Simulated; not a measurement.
A plane-wave DFT run (scalar-relativistic PAW potentials unless the input names others): input and command.

```yaml
crystal:
  lattice:
    - [2.862165552, 0.0, 0.0]
    - [0.0, 2.862165552, 0.0]
    - [0.0, 0.0, 26.15541388]
  atoms:
    - { symbol: Ni, position: [0.5, 0.5, 0.3249805198] }
    - { symbol: Al, position: [0.0, 0.0, 0.379695111] }
    - { symbol: Ni, position: [0.5, 0.5, 0.4344097021] }
    - { symbol: Al, position: [0.0, 0.0, 0.4877303007] }
    - { symbol: Ni, position: [0.5, 0.5, 0.539991546] }
    - { symbol: Al, position: [0.0, 0.0, 0.6116080196] }
    - { symbol: C, position: [0.5, 0.5, 0.6140524447] }
basis:
  ecutwfc: 420
kpoints:
  mp_grid: { grid: [10, 10, 1] }
hamiltonian:
  xc: pbesol
  hubbard: { sites: [{ species: Ni, l: d, u_eff: -5.0 }] }
scf:
  occupations: { method: gaussian, width: 0.1 }
  max_iter: 75
output:
  forces: true
  eigenvalues: true
efield:
  axis: 3
  dipole_correction: true
  ramp_width: 0.04
```

```bash
dft run input.yaml --threads 2 --pin off --max-ram 5120MiB --backend cpu --events-out ev --progress --plain --runs-dir out
```

Abridged log:
```
Ni: projections on atomic orbitals take those of the free atom [Ne] 3s2 3p6 3d8 4s2, of charge +0.00 (hamiltonian.pseudopotentials.projection_atoms); the dataset's partial waves leave at most 1.6e-6 of an orbital's norm unspanned inside its sphere
Al: projections on atomic orbitals take those of the free atom [Ne] 3s2 3p1, of charge +0.00 (hamiltonian.pseudopotentials.projection_atoms); the dataset's partial waves leave at most 3.3e-8 of an orbital's norm unspanned inside its sphere
C: projections on atomic orbitals take those of the free atom [He] 2s2 2p2, of charge +0.00 (hamiltonian.pseudopotentials.projection_atoms); the dataset's partial waves leave at most 3.7e-9 of an orbital's norm unspanned inside its sphere
Pseudopotentials: kind: paw
Pseudopotential: Ni, paw, valence charge 18, recommended cutoff 420 eV (normal)
Pseudopotential: Al, paw, valence charge 3, recommended cutoff 420 eV (normal)
Pseudopotential: C, paw, valence charge 4, recommended cutoff 420 eV (normal)
Functional definition: PBEsol
Crystal: 7 atoms, lattice volume = 214.265 Å³
Basis set: ecut = 420 eV, 4187 PW (Γ), exchange–correlation on 40×40×360 points (8 copies of the dense FFT grid, shifted against one another)
Bands: 41, of which v1, the nominal top of the filled ones, is band 34 counted from 1 (33 counted from 0)
Symmetry: 8 space group operations
Space group: P4mm (ITA 99), of the structure as read, at distance tolerance 6.0e-5 Å
k-points: 21 of 100
Initial density: superposition of atomic densities (neutral atoms: chi_scale 0, normalization atom)
Initial wavefunctions: pseudopotential atomic-orbital guess
Functional: x = pbesol(κ = 0.804, μ = 0.12345679), c = pbesol(β = 0.046)
SCF iter   1: F=—  HF=-19247.235593 eV  |F-HF|=—  |Δ(HF+E_count)|=         —  Δρ=7.31e-2  dr2=5.73e1  ethr=3.10e-3  p=0.000 e·Å  D=1.02e-5 V/Å  ΔV_dip= 0.00 eV  dr2_dipole=1.88e1  V_vac-E_F(+/−)=8.59/8.59 eV  ⟨swp⟩=13.3  Hψ=5102  notcnv=0  defer=1
efield: sawtooth ramp at fractional position 0.9495 (placed from the atoms, in the widest stretch of the axis that holds none; the zero of the levels goes with the place), width 0.0400; the density the first Hamiltonian is built on has a dipole p = 0.000 e·Å; the dipole correction subtracts the counter field D = 1.02e-5 V/Å, which shifts the + side's vacuum level by  0.00 eV against the − side's; the planar-averaged density in the ramp window peaks in size at 8.3e-6 e/Å³
SCF iter   2: F=—  HF=-19245.625761 eV  |F-HF|=—  |Δ(HF+E_count)|=    1.61e0  Δρ=1.57e-1  dr2=4.42e1  ethr=3.10e-3  p=0.106 e·Å  D=8.97e-2 V/Å  ΔV_dip=-2.35 eV  dr2_dipole=2.42e0  V_vac-E_F(+/−)=4.14/6.48 eV  ⟨swp⟩=4.3  Hψ=2445  notcnv=0  defer=35
SCF iter   3: F=—  HF=-19244.748037 eV  |F-HF|=—  |Δ(HF+E_count)|=   8.78e-1  Δρ=1.80e-1  dr2=2.08e2  ethr=3.10e-3  p=0.058 e·Å  D=4.93e-2 V/Å  ΔV_dip=-1.29 eV  dr2_dipole=6.08e1  V_vac-E_F(+/−)=4.00/5.29 eV  ⟨swp⟩=4.2  Hψ=2092  notcnv=0  defer=41  recentre
SCF iter   4: F=—  HF=-19244.300704 eV  |F-HF|=—  |Δ(HF+E_count)|=   4.47e-1  Δρ=9.81e-2  dr2=2.58e1  ethr=3.10e-3  p=0.084 e·Å  D=7.07e-2 V/Å  ΔV_dip=-1.85 eV  dr2_dipole=9.21e-1  V_vac-E_F(+/−)=4.63/6.48 eV  ⟨swp⟩=2.6  Hψ=1510  notcnv=0  defer=32
SCF iter   5: F=—  HF=-19243.075741 eV  |F-HF|=—  |Δ(HF+E_count)|=    1.22e0  Δρ=3.41e-2  dr2=4.21e0  ethr=3.10e-3  p=0.070 e·Å  D=5.88e-2 V/Å  ΔV_dip=-1.54 eV  dr2_dipole=1.08e0  V_vac-E_F(+/−)=4.61/6.15 eV  ⟨swp⟩=3.2  Hψ=1744  notcnv=0  defer=37
SCF iter   6: F=—  HF=-19242.971202 eV  |F-HF|=—  |Δ(HF+E_count)|=   1.05e-1  Δρ=1.63e-2  dr2=2.37e0  ethr=3.10e-3  p=0.061 e·Å  D=5.19e-2 V/Å  ΔV_dip=-1.36 eV  dr2_dipole=5.56e-1  V_vac-E_F(+/−)=4.25/5.61 eV  ⟨swp⟩=2.4  Hψ=1135  notcnv=0  defer=36
SCF iter   7: F=—  HF=-19242.910809 eV  |F-HF|=—  |Δ(HF+E_count)|=   6.04e-2  Δρ=1.55e-2  dr2=9.71e-1  ethr=3.10e-3  p=0.047 e·Å  D=4.01e-2 V/Å  ΔV_dip=-1.05 eV  dr2_dipole=1.75e-1  V_vac-E_F(+/−)=4.11/5.15 eV  ⟨swp⟩=2.1  Hψ=994  notcnv=0  defer=36
SCF iter   8: F=—  HF=-19242.817440 eV  |F-HF|=—  |Δ(HF+E_count)|=   9.34e-2  Δρ=1.08e-2  dr2=2.58e-1  ethr=1.45e-3  p=0.030 e·Å  D=2.57e-2 V/Å  ΔV_dip=-0.67 eV  dr2_dipole=3.75e-2  V_vac-E_F(+/−)=4.05/4.72 eV  ⟨swp⟩=2.7  Hψ=1444  notcnv=0  defer=35
   ...
SCF iter  23: F=—  HF=-19242.818232 eV  |F-HF|=—  |Δ(HF+E_count)|=   4.73e-6  Δρ=1.09e-4  dr2=4.78e-5  ethr=6.78e-8  p=0.021 e·Å  D=1.79e-2 V/Å  ΔV_dip=-0.47 eV  dr2_dipole=1.36e-5  V_vac-E_F(+/−)=4.11/4.58 eV  ⟨swp⟩=2.0  Hψ=1061  notcnv=0  defer=34
SCF iter  24: F=—  HF=-19242.818249 eV  |F-HF|=—  |Δ(HF+E_count)|=   1.73e-5  Δρ=5.63e-5  dr2=6.70e-6  ethr=6.78e-8  p=0.021 e·Å  D=1.79e-2 V/Å  ΔV_dip=-0.47 eV  dr2_dipole=1.41e-7  V_vac-E_F(+/−)=4.11/4.58 eV  ⟨swp⟩=1.3  Hψ=835  notcnv=0  defer=34
SCF iter  25: F=—  HF=-19242.818252 eV  |F-HF|=—  |Δ(HF+E_count)|=   2.71e-6  Δρ=2.16e-5  dr2=1.96e-6  ethr=1.00e-8  p=0.021 e·Å  D=1.79e-2 V/Å  ΔV_dip=-0.47 eV  dr2_dipole=3.84e-7  V_vac-E_F(+/−)=4.11/4.58 eV  ⟨swp⟩=1.8  Hψ=1066  notcnv=0  defer=34
SCF iter  26: F=—  HF=-19242.818254 eV  |F-HF|=—  |Δ(HF+E_count)|=   2.19e-6  Δρ=2.19e-5  dr2=2.56e-6  ethr=2.92e-9  p=0.021 e·Å  D=1.79e-2 V/Å  ΔV_dip=-0.47 eV  dr2_dipole=5.66e-7  V_vac-E_F(+/−)=4.11/4.58 eV  ⟨swp⟩=1.6  Hψ=932  notcnv=0  defer=34
SCF iter  27: F=—  HF=-19242.818254 eV  |F-HF|=—  |Δ(HF+E_count)|=   3.25e-7  Δρ=6.68e-6  dr2=1.65e-7  ethr=2.92e-9  p=0.021 e·Å  D=1.79e-2 V/Å  ΔV_dip=-0.47 eV  dr2_dipole=1.19e-10  V_vac-E_F(+/−)=4.11/4.58 eV  ⟨swp⟩=1.0  Hψ=828  notcnv=0  defer=34
SCF iter  28: F=—  HF=-19242.818254 eV  |F-HF|=—  |Δ(HF+E_count)|=   2.90e-7  Δρ=1.54e-5  dr2=8.92e-7  ethr=1.49e-10  p=0.021 e·Å  D=1.79e-2 V/Å  ΔV_dip=-0.47 eV  dr2_dipole=2.00e-7  V_vac-E_F(+/−)=4.11/4.58 eV  ⟨swp⟩=17.0  Hψ=4783  notcnv=0
SCF iter  29: F=—  HF=-19242.818254 eV  |F-HF|=—  |Δ(HF+E_count)|=   4.41e-8  Δρ=9.11e-6  dr2=2.42e-7  ethr=2.46e-10  p=0.021 e·Å  D=1.79e-2 V/Å  ΔV_dip=-0.47 eV  dr2_dipole=4.01e-8  V_vac-E_F(+/−)=4.11/4.58 eV  ⟨swp⟩=2.0  Hψ=1089  notcnv=0
SCF iter  30: F=-19242.818255 eV  HF=-19242.818255 eV  |F-HF|=3.46e-8  |Δ(HF+E_count)|=   4.71e-8  Δρ=2.69e-6  dr2=1.60e-8  ethr=1.49e-10  p=0.021 e·Å  D=1.79e-2 V/Å  ΔV_dip=-0.47 eV  dr2_dipole=3.40e-9  V_vac-E_F(+/−)=4.11/4.58 eV  ⟨swp⟩=6.0  Hψ=3386  notcnv=0
SCF 1 converged in 30 iterations: F = -19242.818255 eV  dr2 = 1.60e-8
SCF converged after 30 iterations
Free energy (F): -19242.818255 eV
Harris-Foulkes:  -19242.818255 eV  (|F-HF|=3.46e-8)
Internal energy: -19242.790072 eV  (E = F + TS)
E sigma→0 (E₀):  -19242.804163 eV
Entropy (-TS):   -0.028183 eV (-4.026 meV/atom)
Fermi energy:    2.306446 eV
Dipole field:    D = 0.018009 V/Å  (p = 0.021324 e·Å, saw-weighted, corrected)
Work function:   Φ+ = 4.1096 eV   Φ− = 4.5806 eV
Levels:          The Fermi level and band energies are counted from a zero that moves with the ramp; work functions are not
--- Forces (eV/Å), atoms counted from 1 ---
  atom   1  Ni     0.00000000     0.00000000     0.54847931
  atom   2  Al     0.00000000     0.00000000    -1.08844186
  atom   3  Ni     0.00000000     0.00000000     0.41530383
  atom   4  Al     0.00000000     0.00000000     0.01665295
  atom   5  Ni     0.00000000     0.00000000     0.29699159
  atom   6  Al     0.00000000     0.00000000     0.05488216
  atom   7  C      0.00000000     0.00000000    -0.24401011
Occupation matrices written to <dir>
```

Problem. What is wrong with this input?

Solution. The fault is an enormous or negative U (hamiltonian.hubbard: not typed → {"sites": [{"species": "Ni", "l": "d", "u_eff": -5.0}]}, the first being the value of the sound run). Setting it back cures it. The run converged all the same, with an energy at zero smearing 1.1 eV/atom below the reference's (the Hamiltonian itself differs), largest force 1.088 eV/Å, no gap on the mesh, so convergence alone doesn't show that an input is right. A reference run on usual settings, whose relaxation ended at this geometry, converged, and the end of its own relaxation has largest force 1.130 eV/Å (on an atom or along a direction that it held fixed), no gap on the mesh.

The run took 18 s on 2 threads of Arm Neoverse V2, with other jobs on the host, peak memory 0.52 GiB.